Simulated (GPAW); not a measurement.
LiO in GPAW: the effect of functional

Crystal: LiO.

```
O Li
1.0
     2.67161    0.00000    0.00000
     0.00000    2.67161    0.00000
     0.00000    0.00000    2.13188
O Li
1 1
Direct
  0.50000 0.50000 0.50000
  0.00000 0.00000 0.00000
```

The cell comes from a database or a generator and needn't be the stable form of this composition.

Alike in all runs:

```yaml
Program: GPAW 26.7.0
Task: band structure
Cutoff: 800 eV
Basis: pw
k_mesh: 10 × 10 × 12
Occupations: fermi-dirac, width 0.05 eV
Spin: no spin polarisation
```

| functional | potentials or basis | pressure (GPa) |
| --- | --- | --- |
| LDA | the program's PAW data sets (release 1.2.1) made for this functional | -8.7 |
| PBEsol | PAW data sets generated in the run's folder for this functional | ? |
| RPBE | the program's PAW data sets (release 1.2.1) made for this functional | 4.2 |
| revPBE | the program's PAW data sets (release 1.2.1) made for this functional | 3.8 |
| BLYP | PAW data sets generated in the run's folder for this functional | 0.7 |
| r2SCAN | GPAW PAW data sets (gpaw-data 1.2.1) | -3.8 |

**Question.** What does the run with functional PBEsol give?

**Answer.** Pressure -5.4 GPa.

Caveats: an odd number of electrons without spin polarisation forces a metal; a magnetic or distorted state may lie lower; the PAW data sets were made with another functional, which shifts forces and pressure a little (some runs).

Runs at the PBE level aren't shown here.

Wall-clock times with 2 atoms in the input: BLYP band structure, 14 s; LDA band structure, 14 s; revPBE band structure, 15 s; RPBE band structure, 16 s; PBEsol band structure, 16 s; r2SCAN band structure, 40 s. They ran on one thread of Intel Xeon 6975P-C (Granite Rapids). This isn't a like-for-like benchmark. The hosts were shared, so the times are rough.
